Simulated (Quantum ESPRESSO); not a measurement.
# CaF2 (P4/mmm) in Quantum ESPRESSO: single point with PBE

Aim: the single point of CaF2 with PBE.

Everything below comes from runs of Quantum ESPRESSO 7.5. Logs are shortened: lines on timing, memory, paths and dates and some standing lists are left out, and cuts for length are marked.

### Step 1. The crystal as given

Symmetry: P4/mmm, No. 123, tetragonal system. Conventional cell: a = 3.750 Å, b = 3.750 Å, c = 3.023 Å, α = 90.00°, β = 90.00°, γ = 90.00°. Ca (site symmetry 4/mmm) has 8 F at 2.41 Å as nearest neighbours. F (site symmetry mmm) has 4 Ca at 2.41 Å and 4 F at 2.65 Å as nearest neighbours.

The cell comes from a database or a generator and needn't be the stable form of this composition.

### Step 2. Single point, PBE

Input file run.py:

```python
import numpy as np
from ase.calculators.espresso import Espresso, EspressoProfile
import spglib
from ase import Atoms
from ase.io import read

atoms = read('CaF2.cif')
cell, pos, num = spglib.standardize_cell((atoms.cell[:], atoms.get_scaled_positions(), atoms.numbers), to_primitive=True, symprec=1e-4)
atoms = Atoms(numbers=num, cell=cell, scaled_positions=pos, pbc=True)

input_data = {
    'control': {'calculation': 'scf', 'prefix': 'pwscf', 'outdir': './tmp', 'tprnfor': True, 'tstress': True, 'disk_io': 'nowf'},
    'system': {'ecutwfc': 55.0, 'ecutrho': 440.0, 'nbnd': 19, 'occupations': 'smearing', 'smearing': 'fd', 'degauss': 0.00367493},
    'electrons': {'conv_thr': 6e-10, 'electron_maxstep': 120, 'mixing_beta': 0.5},
}
pseudopotentials = {'Ca': 'Ca_pbe_v1.uspp.F.UPF', 'F': 'f_pbe_v1.4.uspp.F.UPF'}
profile = EspressoProfile(command='pw.x', pseudo_dir='pseudo')
dft = Espresso(profile=profile, input_data=input_data, pseudopotentials=pseudopotentials, kpts=(7, 7, 9), koffset=(0, 0, 0))
atoms.calc = dft

print(f'energy {atoms.get_potential_energy():.8f} eV')
print('forces (eV/A)')
print(np.round(atoms.get_forces(), 6))
print('stress (eV/A^3, Voigt)')
print(np.round(atoms.get_stress(), 8))
print(f'Fermi level {dft.get_fermi_level():.4f} eV')
```

Input file CaF2.cif:

```cif
data_CaF2
_cell_length_a 3.74957300
_cell_length_b 3.74957300
_cell_length_c 3.02289400
_cell_angle_alpha 90.00000000
_cell_angle_beta 90.00000000
_cell_angle_gamma 90.00000000
_space_group_name_H-M_alt 'P4/mmm'
_space_group_name_Hall '-P 4 2'
_space_group_IT_number 123
loop_
_space_group_symop_operation_xyz
'x,y,z'
'-x,-y,-z'
'-y,x,z'
'y,-x,-z'
'-x,-y,z'
'x,y,-z'
'y,-x,z'
'-y,x,-z'
'x,-y,-z'
'-x,y,z'
'-y,-x,-z'
'y,x,z'
'-x,y,-z'
'x,-y,z'
'y,x,-z'
'-y,-x,z'
loop_
_atom_site_label
_atom_site_type_symbol
_atom_site_symmetry_multiplicity
_atom_site_Wyckoff_symbol
_atom_site_fract_x
_atom_site_fract_y
_atom_site_fract_z
_atom_site_occupancy
Ca1 Ca 1 b 0.0000000000 0.0000000000 0.5000000000 1
F1 F 2 f 0.5000000000 0.0000000000 0.0000000000 1
```

Potentials or basis: SSSP 1.3 efficiency PBE.

The run is started by

```
> OMP_NUM_THREADS=1 python run.py
```

What it wrote:

```text
energy -2349.11575377 eV
forces (eV/A)
[[0. 0. 0.]
 [0. 0. 0.]
 [0. 0. 0.]]
stress (eV/A^3, Voigt)
[ 0.00132215  0.00132215  0.0021136  -0.         -0.         -0.        ]
Fermi level 6.3654 eV
```

espresso.pwi:

```text
&CONTROL
   calculation      = 'scf'
   tstress          = .true.
   tprnfor          = .true.
   outdir           = './tmp'
   prefix           = 'pwscf'
   disk_io          = 'nowf'
   pseudo_dir       = 'pseudo'
/
&SYSTEM
   nbnd             = 19
   ecutwfc          = 55.0
   ecutrho          = 440.0
   occupations      = 'smearing'
   degauss          = 0.00367493
   smearing         = 'fd'
   ntyp             = 2
   nat              = 3
   ibrav            = 0
/
&ELECTRONS
   electron_maxstep = 120
   conv_thr         = 6e-10
   mixing_beta      = 0.5
/
&IONS
/
&CELL
/
&FCP
/
&RISM
/
ATOMIC_SPECIES
Ca 40.078 Ca_pbe_v1.uspp.F.UPF
F 18.998403163 f_pbe_v1.4.uspp.F.UPF

K_POINTS automatic
7 7 9  0 0 0

CELL_PARAMETERS angstrom
3.74957300000000 0.00000000000000 0.00000000000000
0.00000000000000 3.74957300000000 0.00000000000000
0.00000000000000 0.00000000000000 3.02289400000000

ATOMIC_POSITIONS angstrom
Ca 0.0000000000 0.0000000000 1.5114470000  
F 1.8747865000 0.0000000000 0.0000000000  
F 0.0000000000 1.8747865000 0.0000000000
```

espresso.pwo:

```text
This program is part of the open-source Quantum ESPRESSO suite
     for quantum simulation of materials; please cite
         "P. Giannozzi et al., J. Phys.:Condens. Matter 21 395502 (2009);
         "P. Giannozzi et al., J. Phys.:Condens. Matter 29 465901 (2017);
         "P. Giannozzi et al., J. Chem. Phys. 152 154105 (2020);
     in publications or presentations arising from this work. More details at

Warning: card &CELL ignored
Warning: card &FCP ignored
Warning: card &RISM ignored

     Message from routine setup:
     using ibrav=0 with symmetry is DISCOURAGED, use correct ibrav instead

     G-vector sticks info
     --------------------
     sticks:   dense  smooth     PW     G-vecs:    dense   smooth      PW
     Sum        1757     877    261                44771    15831    2595

     Using Slab Decomposition

     bravais-lattice index     =            0
     lattice parameter (alat)  =       7.0857  a.u.
     unit-cell volume          =     286.8026 (a.u.)^3
     number of atoms/cell      =            3
     number of atomic types    =            2
     number of electrons       =        24.00
     number of Kohn-Sham states=           19
     kinetic-energy cutoff     =      55.0000  Ry
     charge density cutoff     =     440.0000  Ry
     scf convergence threshold =      6.0E-10
     mixing beta               =       0.5000
     number of iterations used =            8  plain     mixing
     Exchange-correlation=  SLA  PW   PBX  PBC
                           (   1   4   3   4   0   0   0)

     celldm(1)=   7.085666  celldm(2)=   0.000000  celldm(3)=   0.000000
     celldm(4)=   0.000000  celldm(5)=   0.000000  celldm(6)=   0.000000

     crystal axes: (cart. coord. in units of alat)
               a(1) = (   1.000000   0.000000   0.000000 )
               a(2) = (   0.000000   1.000000   0.000000 )
               a(3) = (   0.000000   0.000000   0.806197 )

     reciprocal axes: (cart. coord. in units 2 pi/alat)
               b(1) = (  1.000000  0.000000  0.000000 )
               b(2) = (  0.000000  1.000000  0.000000 )
               b(3) = (  0.000000  0.000000  1.240392 )

     PseudoPot. # 1 for Ca read from file:
     Ca_pbe_v1.uspp.F.UPF
     Pseudo is Ultrasoft + core correction, Zval = 10.0
     Generated by new atomic code, or converted to UPF format
     Using radial grid of  845 points,  6 beta functions with:
                l(1) =   0
                l(2) =   0
                l(3) =   1
                l(4) =   1
                l(5) =   2
                l(6) =   2
     Q(r) pseudized with  8 coefficients,  rinner =    1.500   1.500   1.500
                                                       1.500   1.500

     PseudoPot. # 2 for F  read from file:
     f_pbe_v1.4.uspp.F.UPF
     Pseudo is Ultrasoft, Zval =  7.0
     Generated by new atomic code, or converted to UPF format
     Using radial grid of  799 points,  4 beta functions with:
                l(1) =   0
                l(2) =   0
                l(3) =   1
                l(4) =   1
     Q(r) pseudized with  8 coefficients,  rinner =    0.950   0.950   0.950

     atomic species   valence    mass     pseudopotential
     Ca               10.00    40.07800     Ca( 1.00)
     F                 7.00    18.99840     F ( 1.00)

     16 Sym. Ops., with inversion, found

   Cartesian axes

     site n.     atom                  positions (alat units)
         1        Ca     tau(   1) = (   0.0000000   0.0000000   0.4030984  )
         2        F      tau(   2) = (   0.5000000   0.0000000   0.0000000  )
         3        F      tau(   3) = (   0.0000000   0.5000000   0.0000000  )

     number of k points=    50  Fermi-Dirac smearing, width (Ry)=  0.0037
                       cart. coord. in units 2pi/alat
        k(    1) = (   0.0000000   0.0000000   0.0000000), wk =   0.0045351
        k(    2) = (   0.0000000   0.0000000   0.1378213), wk =   0.0090703
        k(    3) = (   0.0000000   0.0000000   0.2756426), wk =   0.0090703
        k(    4) = (   0.0000000   0.0000000   0.4134639), wk =   0.0090703
        k(    5) = (   0.0000000   0.0000000   0.5512853), wk =   0.0090703
        k(    6) = (   0.0000000   0.1428571   0.0000000), wk =   0.0181406
[... 42 lines left out ...]
        k(   49) = (   0.4285714   0.4285714   0.4134639), wk =   0.0362812
        k(   50) = (   0.4285714   0.4285714   0.5512853), wk =   0.0362812

     Dense  grid:    44771 G-vectors     FFT dimensions: (  48,  48,  40)

     Smooth grid:    15831 G-vectors     FFT dimensions: (  36,  36,  27)

     Check: negative core charge=   -0.000002

     Initial potential from superposition of free atoms

     starting charge      23.9945, renormalised to      24.0000
     Starting wfcs are   18 randomized atomic wfcs +    1 random wfcs

     Self-consistent Calculation

     iteration #  1     ecut=    55.00 Ry     beta= 0.50
     Davidson diagonalization with overlap
     ethr =  1.00E-02,  avg # of iterations =  4.5

     total energy              =    -172.54812150 Ry
     estimated scf accuracy    <       0.34232081 Ry

     iteration #  2     ecut=    55.00 Ry     beta= 0.50
     Davidson diagonalization with overlap
     ethr =  1.43E-03,  avg # of iterations =  2.0

     total energy              =    -172.64003346 Ry
     estimated scf accuracy    <       0.08278276 Ry

     iteration #  3     ecut=    55.00 Ry     beta= 0.50
     Davidson diagonalization with overlap
     ethr =  3.45E-04,  avg # of iterations =  2.1

     total energy              =    -172.65647809 Ry
     estimated scf accuracy    <       0.00440646 Ry

     iteration #  4     ecut=    55.00 Ry     beta= 0.50
     Davidson diagonalization with overlap
     ethr =  1.84E-05,  avg # of iterations =  2.5

     total energy              =    -172.65682606 Ry
     estimated scf accuracy    <       0.00003412 Ry

     iteration #  5     ecut=    55.00 Ry     beta= 0.50
     Davidson diagonalization with overlap
     ethr =  1.42E-07,  avg # of iterations =  3.0
[... 8 lines left out ...]
     total energy              =    -172.65683825 Ry
     estimated scf accuracy    <       0.00000084 Ry

     iteration #  7     ecut=    55.00 Ry     beta= 0.50
     Davidson diagonalization with overlap
     ethr =  3.52E-09,  avg # of iterations =  1.8

     total energy              =    -172.65683843 Ry
     estimated scf accuracy    <       0.00000001 Ry

     iteration #  8     ecut=    55.00 Ry     beta= 0.50
     Davidson diagonalization with overlap
     ethr =  4.74E-11,  avg # of iterations =  2.0

     total energy              =    -172.65683843 Ry
     estimated scf accuracy    <          1.3E-09 Ry

     iteration #  9     ecut=    55.00 Ry     beta= 0.50
     Davidson diagonalization with overlap
     ethr =  5.41E-12,  avg # of iterations =  2.0

     End of self-consistent calculation

          k = 0.0000 0.0000 0.0000 (  1977 PWs)   bands (ev):

   -33.8431 -16.8338 -16.1974 -14.7806 -14.7806 -14.5256   1.3857   1.3857
     2.2649   2.6441   3.1208   3.1208   8.8662  10.1983  11.3068  11.9832
    12.7394  12.7394  19.1674

          k = 0.0000 0.0000 0.1378 (  1973 PWs)   bands (ev):

   -33.8299 -16.9155 -16.1809 -14.7646 -14.7646 -14.4956   1.3130   1.3130
     2.0142   2.4493   3.1204   3.1204   9.2274  10.5958  11.5485  12.0395
    12.8185  12.8185  19.2607

          k = 0.0000 0.0000 0.2756 (  2001 PWs)   bands (ev):

   -33.7963 -17.1174 -16.1390 -14.7238 -14.7238 -14.4208   1.1251   1.1251
     1.4479   1.9948   3.1288   3.1288  10.1710  11.6750  12.1188  12.1868
    13.0201  13.0201  19.4348

          k = 0.0000 0.0000 0.4135 (  2002 PWs)   bands (ev):

   -33.7577 -17.3393 -16.0905 -14.6768 -14.6768 -14.3369   0.8863   0.9079
     0.9079   1.5301   3.1504   3.1504  11.3226  12.3640  12.7100  13.2541
    13.2541  13.2630  19.1725

          k = 0.0000 0.0000 0.5513 (  1970 PWs)   bands (ev):

   -33.7323 -17.4803 -16.0585 -14.6457 -14.6457 -14.2822   0.5530   0.7656
     0.7656   1.2499   3.1696   3.1696  12.1515  12.4858  13.0696  13.4113
    13.4113  15.1575  17.4346
[... 249 lines left out ...]
   -33.8038 -17.0339 -17.0067 -14.5952 -14.1540 -14.1535   0.2167   0.8615
     2.0610   2.0690   2.6034   3.5833  11.0284  11.3268  13.0618  13.2513
    13.5627  15.5047  16.5747

          k = 0.4286 0.4286 0.2756 (  1966 PWs)   bands (ev):

   -33.7731 -16.8812 -16.8402 -14.8457 -14.3265 -14.3114   0.5164   1.0258
     1.8815   1.8829   2.6758   3.6078  10.9839  11.7934  12.4836  12.5336
    13.2884  16.3017  17.4682

          k = 0.4286 0.4286 0.4135 (  1961 PWs)   bands (ev):

   -33.7379 -16.6848 -16.6154 -15.0915 -14.5590 -14.5423   0.8407   1.2264
     1.6881   1.6985   2.7462   3.6360  10.5782  11.9331  11.9543  12.7953
    12.9938  17.0991  18.2217

          k = 0.4286 0.4286 0.5513 (  1964 PWs)   bands (ev):

   -33.7147 -16.5406 -16.4345 -15.2137 -14.7456 -14.7419   1.0517   1.3674
     1.5581   1.5893   2.7889   3.6546  10.3012  11.6079  11.6577  12.8008
    13.5045  17.7655  18.8741

     the Fermi energy is     6.3654 ev

!    total energy              =    -172.65683843 Ry
     estimated scf accuracy    <          2.6E-11 Ry
     smearing contrib. (-TS)   =       0.00000000 Ry
     internal energy E=F+TS    =    -172.65683843 Ry

     The total energy is F=E-TS. E is the sum of the following terms:
     one-electron contribution =     -73.23626850 Ry
     hartree contribution      =      48.43949520 Ry
     xc contribution           =     -30.81916945 Ry
     ewald contribution        =    -117.04089569 Ry

     convergence has been achieved in   9 iterations

     Forces acting on atoms (cartesian axes, Ry/au):

     atom    1 type  1   force =     0.00000000    0.00000000    0.00000000
     atom    2 type  2   force =     0.00000000    0.00000000    0.00000000
     atom    3 type  2   force =     0.00000000    0.00000000    0.00000000

     Total force =     0.000000     Total SCF correction =     0.000000

     Computing stress (Cartesian axis) and pressure

          total   stress  (Ry/bohr**3)                   (kbar)     P=       -2.54
  -0.00001440   0.00000000   0.00000000           -2.12        0.00        0.00
   0.00000000  -0.00001440   0.00000000            0.00       -2.12        0.00
   0.00000000   0.00000000  -0.00002302            0.00        0.00       -3.39

=------------------------------------------------------------------------------=
   JOB DONE.
=------------------------------------------------------------------------------=
```

It took 29 s on 1 thread of Arm Neoverse V1, shared host; peak memory 0.22 GiB.

What came out:

```yaml
Free_energy: -2349.1160 eV
Pressure: -0.3 GPa
Band_gap_on_the_k_mesh: 5.21 eV, indirect (least direct gap 5.75 eV)
```

Levels at points of the mesh, in eV from the valence-band top:
```csv
k point,band 9,band 10,band 11,band 12,band 13,band 14,band 15,band 16
"(0.00, 0.00, 0.00)",-1.39,-1.01,-0.53,-0.53,5.21,6.54,7.65,8.33
```

Caveat: an odd mesh through Γ misses points on the zone boundary, where band edges often lie.

### Step 3. The reference run

An earlier run on the cell as given: functional PBE; potentials or basis SSSP 1.3 efficiency PBE; cutoff 748 eV; density cutoff 5987 eV; k mesh 7 × 7 × 9; occupations fermi-dirac, width 0.05 eV; no spin polarisation.

* Pressure: -0.3 GPa
* Band gap on the k mesh: 5.21 eV, indirect (least direct gap 5.75 eV)
